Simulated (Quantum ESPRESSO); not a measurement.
# Pd4Au3 in Quantum ESPRESSO: notebook, part 2 of 2

Quantum ESPRESSO 7.5.

### 3 Work function, PBE

pw.in

```
&CONTROL
  calculation = 'scf'
  prefix = 'pwscf'
  outdir = './tmp'
  pseudo_dir = './pseudo'
  tprnfor = .true.
  disk_io = 'low'
/
&SYSTEM
  ibrav = 0
  celldm(1) = 8
  nat = 7
  ntyp = 2
  ecutwfc = 66
  nbnd = 82
  occupations = 'smearing'
  smearing = 'fd'
  degauss = 0.00367493
/
&ELECTRONS
  conv_thr = 7d-09
  electron_maxstep = 150
  mixing_beta = 0.3
  mixing_mode = 'local-TF'
/
ATOMIC_SPECIES
Pd   106.4200 Pd.upf
Au   196.9666 Au.upf
CELL_PARAMETERS alat
  0.6737942925824   0.0000000000000   0.0000000000000
 -0.3368971462985   0.5835229743056   0.0000000000000
  0.0000000000000   0.0000000000000   6.8114214451418
ATOMIC_POSITIONS crystal
Pd     0.3333333333    0.6666666667    0.2600952321
Au     0.6666666667    0.3333333333    0.3400634881
Pd     0.0000000000    0.0000000000    0.4200317440
Au     0.3333333333    0.6666666667    0.5000000000
Pd     0.6666666667    0.3333333333    0.5799682560
Au     0.0000000000    0.0000000000    0.6599365119
Pd     0.3333333333    0.6666666667    0.7399047679
K_POINTS automatic
9 9 1 0 0 0
```

pp_density.in

```
&INPUTPP
  prefix = 'pwscf'
  outdir = './tmp'
  filplot = 'density.dat'
  plot_num = 0
/
&PLOT
  nfile = 1
  filepp(1) = 'density.dat'
  iflag = 3
  output_format = 6
  fileout = 'density.cube'
/
```

pp_potential.in

```
&INPUTPP
  prefix = 'pwscf'
  outdir = './tmp'
  filplot = 'potential.dat'
  plot_num = 11
/
&PLOT
  nfile = 1
  filepp(1) = 'potential.dat'
  iflag = 3
  output_format = 6
  fileout = 'potential.cube'
/
```

pp_elf.in

```
&INPUTPP
  prefix = 'pwscf'
  outdir = './tmp'
  filplot = 'elf.dat'
  plot_num = 8
/
&PLOT
  nfile = 1
  filepp(1) = 'elf.dat'
  iflag = 3
  output_format = 6
  fileout = 'elf.cube'
/
```

Potentials or basis: unnamed-code NC SR PBE.

On the command line:

```
> OMP_NUM_THREADS=1 mpirun -n 2 pw.x -nk 2 -in pw.in > pw.out
> OMP_NUM_THREADS=1 mpirun -n 1 pp.x -in pp_density.in > pp_density.out
> OMP_NUM_THREADS=1 mpirun -n 1 pp.x -in pp_potential.in > pp_potential.out
> OMP_NUM_THREADS=1 mpirun -n 1 pp.x -in pp_elf.in > pp_elf.out
```

pw.out:

```text
[... set-up lines left out ...]
     Self-consistent Calculation

     iteration #  1     ecut=    66.00 Ry     beta= 0.30
     Davidson diagonalization with overlap
     ethr =  1.00E-02,  avg # of iterations =  6.5

     negative rho (up, down):  3.967E-03 0.000E+00
[... 119 lines left out ...]
     iteration # 15     ecut=    66.00 Ry     beta= 0.30
     Davidson diagonalization with overlap
     ethr =  6.80E-11,  avg # of iterations =  4.1

     End of self-consistent calculation

          k = 0.0000 0.0000 0.0000 ( 12231 PWs)   bands (ev):

   -96.6675 -96.5380 -96.5379 -75.2679 -75.2678 -74.9181 -74.9179 -48.0482
   -47.9547 -47.9547 -47.9209 -47.9208 -47.8267 -47.8267 -47.8267 -47.8267
   -41.0000 -40.9977 -40.9013 -40.9013 -40.9013 -40.9013 -40.6193 -40.6193
   -40.6192 -40.6192 -40.5154 -40.5152   0.0517   0.4234   0.7070   2.6255
     2.8746   3.3778   3.6375   4.2887   4.2887   4.4306   4.4306   4.4487
     4.4487   4.8833   5.3305   5.3538   5.3538   5.4323   5.6079   5.6079
     5.8449   5.8449   5.9673   6.3728   6.3728   6.5298   6.5896   6.5896
     6.7860   6.7860   6.8232   6.8232   7.5351   7.5925   7.5925   7.8367
     7.8367   8.1265   8.1265   8.1616   8.1616   9.1668   9.5041  13.3781
    13.7710  14.4872  15.5007  16.0516  17.8353  18.1382  20.5346  20.6265
    23.1238  23.5119
[... 143 lines left out ...]
   -96.6568 -96.5273 -96.5273 -75.2432 -75.2432 -74.8933 -74.8931 -48.0917
   -48.0917 -48.0216 -47.9637 -47.9637 -47.9637 -47.9637 -47.8943 -47.8943
   -41.0523 -41.0519 -41.0519 -41.0515 -40.9689 -40.9689 -40.7698 -40.7698
   -40.7695 -40.7695 -40.4852 -40.4852   3.4150   3.4150   3.6039   3.7195
     3.7633   3.7633   3.9919   3.9919   4.0428   4.0945   4.0945   4.1241
     4.1300   4.2875   4.2875   5.9136   6.0502   6.0502   6.5507   6.5507
     6.5781   6.5781   6.6860   6.6860   6.6962   6.7282   7.0230   7.0230
     7.3680   7.5190   7.5190   7.9204   7.9204   7.9559   7.9693  12.2231
    12.3787  12.3787  13.7668  13.8346  13.8346  14.1367  14.1367  14.4865
    15.6049  15.6049  15.8370  16.7128  16.7142  16.7142  17.0430  18.0403
    18.0403  18.6588

     the Fermi energy is     8.4649 ev

!    total energy              =   -1971.58498972 Ry
     estimated scf accuracy    <          5.3E-09 Ry
     smearing contrib. (-TS)   =      -0.00134165 Ry
     internal energy E=F+TS    =   -1971.58364807 Ry

     The total energy is F=E-TS. E is the sum of the following terms:
     one-electron contribution =  -15632.47977387 Ry
     hartree contribution      =    7846.22983313 Ry
     xc contribution           =    -325.43926883 Ry
     ewald contribution        =    6140.10556150 Ry

     convergence has been achieved in  15 iterations

     Forces acting on atoms (cartesian axes, Ry/au):

     atom    1 type  1   force =     0.00000000   -0.00000000   -0.00394640
     atom    2 type  2   force =     0.00000000    0.00000000   -0.00192680
     atom    3 type  1   force =    -0.00000000    0.00000000    0.00053818
     atom    4 type  2   force =     0.00000000    0.00000000    0.00000000
     atom    5 type  1   force =     0.00000000   -0.00000000   -0.00053818
     atom    6 type  2   force =    -0.00000000   -0.00000000    0.00192680
     atom    7 type  1   force =     0.00000000    0.00000000    0.00394640

     Total force =     0.006257     Total SCF correction =     0.000533

=------------------------------------------------------------------------------=
   JOB DONE.
=------------------------------------------------------------------------------=
```

pp_density.out:

```text
This program is part of the open-source Quantum ESPRESSO suite
     for quantum simulation of materials; please cite
         "P. Giannozzi et al., J. Phys.:Condens. Matter 21 395502 (2009);
         "P. Giannozzi et al., J. Phys.:Condens. Matter 29 465901 (2017);
         "P. Giannozzi et al., J. Chem. Phys. 152 154105 (2020);
     in publications or presentations arising from this work. More details at

     IMPORTANT: XC functional enforced from input :
     Exchange-correlation= PBE
                           (   1   4   3   4   0   0   0)
     Any further DFT definition will be discarded
     Please, verify this is what you really want

     G-vector sticks info
     --------------------
     sticks:   dense  smooth     PW     G-vecs:    dense   smooth      PW
     Sum         517     517    163                98969    98969   16445

     Using Slab Decomposition

     Calling punch_plot, plot_num =   0
     Writing data to file  density.dat
     Reading data from file  density.dat

     Writing data to be plotted to file density.cube
     Plot Type: 3D                     Output format: Gaussian cube

=------------------------------------------------------------------------------=
   JOB DONE.
=------------------------------------------------------------------------------=
```

pp_potential.out:

```text
This program is part of the open-source Quantum ESPRESSO suite
     for quantum simulation of materials; please cite
         "P. Giannozzi et al., J. Phys.:Condens. Matter 21 395502 (2009);
         "P. Giannozzi et al., J. Phys.:Condens. Matter 29 465901 (2017);
         "P. Giannozzi et al., J. Chem. Phys. 152 154105 (2020);
     in publications or presentations arising from this work. More details at

     IMPORTANT: XC functional enforced from input :
     Exchange-correlation= PBE
                           (   1   4   3   4   0   0   0)
     Any further DFT definition will be discarded
     Please, verify this is what you really want

     G-vector sticks info
     --------------------
     sticks:   dense  smooth     PW     G-vecs:    dense   smooth      PW
     Sum         517     517    163                98969    98969   16445

     Using Slab Decomposition

     Calling punch_plot, plot_num =  11
     Writing data to file  potential.dat
     Reading data from file  potential.dat

     Writing data to be plotted to file potential.cube
     Plot Type: 3D                     Output format: Gaussian cube

=------------------------------------------------------------------------------=
   JOB DONE.
=------------------------------------------------------------------------------=
```

Wall time 3 min (2 MPI ranks of Arm Neoverse V2, shared host); peak memory 0.64 GiB.

These settings aren't checked as converged: the numbers below hold their error.

Results:

```yaml
Free_energy: -26824.7803 eV
Largest_force: 0.101 eV/Å
Band_gap_on_the_k_mesh: none (metal or under the smearing width)
Work_function_of_the_upper_face: 5.16 eV
Work_function_of_the_lower_face: 5.16 eV
```

### 4 Work function, PBE

pw.in, as its differences from that of step 3:

```diff
@@ -13,3 +13,3 @@
   ntyp = 2
-  ecutwfc = 66
+  ecutwfc = 82
   nbnd = 82
```

pp_density.in is that of step 3.

pp_potential.in is that of step 3.

pp_elf.in is that of step 3.

Potentials or basis: unnamed-code NC SR PBE.

On the command line:

```
> OMP_NUM_THREADS=1 mpirun -n 2 pw.x -nk 2 -in pw.in > pw.out
> OMP_NUM_THREADS=1 mpirun -n 1 pp.x -in pp_density.in > pp_density.out
> OMP_NUM_THREADS=1 mpirun -n 1 pp.x -in pp_potential.in > pp_potential.out
> OMP_NUM_THREADS=1 mpirun -n 1 pp.x -in pp_elf.in > pp_elf.out
```

pw.out:

```text
[... set-up lines left out ...]
     Self-consistent Calculation

     iteration #  1     ecut=    82.00 Ry     beta= 0.30
     Davidson diagonalization with overlap
     ethr =  1.00E-02,  avg # of iterations =  6.5

     negative rho (up, down):  4.210E-03 0.000E+00

     total energy              =   -1971.66122572 Ry
     estimated scf accuracy    <       1.99036646 Ry

     iteration #  2     ecut=    82.00 Ry     beta= 0.30
     Davidson diagonalization with overlap
     ethr =  1.54E-03,  avg # of iterations =  1.2
[... 111 lines left out ...]
     total energy              =   -1971.60437346 Ry
     estimated scf accuracy    <       0.00000006 Ry

     iteration # 15     ecut=    82.00 Ry     beta= 0.30
     Davidson diagonalization with overlap
     ethr =  4.31E-11,  avg # of iterations =  3.0

     End of self-consistent calculation

          k = 0.0000 0.0000 0.0000 ( 17263 PWs)   bands (ev):

   -96.6676 -96.5380 -96.5380 -75.2612 -75.2612 -74.9113 -74.9113 -48.0477
   -47.9544 -47.9544 -47.9203 -47.9203 -47.8263 -47.8263 -47.8263 -47.8263
   -40.9928 -40.9905 -40.8945 -40.8945 -40.8944 -40.8944 -40.6122 -40.6122
   -40.6122 -40.6122 -40.5081 -40.5081   0.0502   0.4223   0.7062   2.6251
     2.8742   3.3774   3.6365   4.2889   4.2889   4.4308   4.4308   4.4490
     4.4490   4.8833   5.3304   5.3536   5.3536   5.4319   5.6079   5.6079
     5.8451   5.8451   5.9667   6.3722   6.3722   6.5291   6.5891   6.5891
     6.7855   6.7855   6.8229   6.8229   7.5344   7.5923   7.5923   7.8366
     7.8366   8.1263   8.1263   8.1617   8.1617   9.1663   9.5038  13.3826
    13.7783  14.4810  15.4946  16.0636  17.8373  18.1387  20.5375  20.6241
    23.1221  23.5163
[... 143 lines left out ...]
   -96.6568 -96.5272 -96.5272 -75.2361 -75.2361 -74.8861 -74.8861 -48.0912
   -48.0912 -48.0211 -47.9632 -47.9632 -47.9632 -47.9632 -47.8937 -47.8937
   -41.0451 -41.0448 -41.0448 -41.0444 -40.9616 -40.9616 -40.7626 -40.7626
   -40.7623 -40.7623 -40.4779 -40.4779   3.4151   3.4151   3.6040   3.7197
     3.7634   3.7634   3.9920   3.9920   4.0428   4.0944   4.0944   4.1241
     4.1301   4.2877   4.2877   5.9135   6.0502   6.0502   6.5507   6.5507
     6.5782   6.5782   6.6859   6.6859   6.6963   6.7281   7.0231   7.0231
     7.3678   7.5190   7.5190   7.9206   7.9206   7.9562   7.9694  12.2215
    12.3771  12.3771  13.7662  13.8335  13.8335  14.1363  14.1363  14.4854
    15.6043  15.6043  15.8358  16.7108  16.7134  16.7134  17.0419  18.0390
    18.0390  18.6579

     the Fermi energy is     8.4653 ev

!    total energy              =   -1971.60437357 Ry
     estimated scf accuracy    <          5.3E-09 Ry
     smearing contrib. (-TS)   =      -0.00134201 Ry
     internal energy E=F+TS    =   -1971.60303156 Ry

     The total energy is F=E-TS. E is the sum of the following terms:
     one-electron contribution =  -15632.52765891 Ry
     hartree contribution      =    7846.26314056 Ry
     xc contribution           =    -325.44407472 Ry
     ewald contribution        =    6140.10556151 Ry

     convergence has been achieved in  15 iterations

     Forces acting on atoms (cartesian axes, Ry/au):

     atom    1 type  1   force =     0.00000000    0.00000000   -0.00375262
     atom    2 type  2   force =    -0.00000000   -0.00000000   -0.00193590
     atom    3 type  1   force =     0.00000000   -0.00000000    0.00053839
     atom    4 type  2   force =     0.00000000    0.00000000    0.00000000
     atom    5 type  1   force =     0.00000000    0.00000000   -0.00053839
     atom    6 type  2   force =     0.00000000    0.00000000    0.00193590
     atom    7 type  1   force =     0.00000000    0.00000000    0.00375262

     Total force =     0.006020     Total SCF correction =     0.000403

=------------------------------------------------------------------------------=
   JOB DONE.
=------------------------------------------------------------------------------=
```

pp_density.out:

```text
This program is part of the open-source Quantum ESPRESSO suite
     for quantum simulation of materials; please cite
         "P. Giannozzi et al., J. Phys.:Condens. Matter 21 395502 (2009);
         "P. Giannozzi et al., J. Phys.:Condens. Matter 29 465901 (2017);
         "P. Giannozzi et al., J. Chem. Phys. 152 154105 (2020);
     in publications or presentations arising from this work. More details at

     IMPORTANT: XC functional enforced from input :
     Exchange-correlation= PBE
                           (   1   4   3   4   0   0   0)
     Any further DFT definition will be discarded
     Please, verify this is what you really want

     G-vector sticks info
     --------------------
     sticks:   dense  smooth     PW     G-vecs:    dense   smooth      PW
     Sum         661     661    199               137595   137595   22221

     Using Slab Decomposition

     Calling punch_plot, plot_num =   0
     Writing data to file  density.dat
     Reading data from file  density.dat

     Writing data to be plotted to file density.cube
     Plot Type: 3D                     Output format: Gaussian cube

=------------------------------------------------------------------------------=
   JOB DONE.
=------------------------------------------------------------------------------=
```

Run time: 4.4 min. Hardware: 2 MPI ranks of Arm Neoverse V2, shared host; peak memory 0.92 GiB.

What came out:

| Property | Result |
| --- | --- |
| Free energy | -26825.0441 eV |
| Largest force | 0.096 eV/Å |
| Band gap on the k mesh | none (metal or under the smearing width) |
| Work function of the upper face | 5.16 eV |
| Work function of the lower face | 5.16 eV |

Forces in eV/Å, atoms in the order of the input:
```
Pd   0.000  0.000 -0.096
Au   0.000  0.000 -0.050
Pd   0.000  0.000  0.014
Au   0.000  0.000  0.000
Pd   0.000  0.000 -0.014
Au   0.000  0.000  0.050
Pd   0.000  0.000  0.096
```

Levels at points of the mesh, in eV from the Fermi level:
| k point | band 60 | band 61 | band 62 | band 63 | band 64 | band 65 | band 66 | band 67 | band 68 | band 69 |
| --- | --- | --- | --- | --- | --- | --- | --- | --- | --- | --- |
| (0.00, 0.00, 0.00) | -1.64 | -0.93 | -0.87 | -0.87 | -0.63 | -0.63 | -0.34 | -0.34 | -0.30 | -0.30 |

Spin-orbit coupling is left out, which matters for the levels of Au.
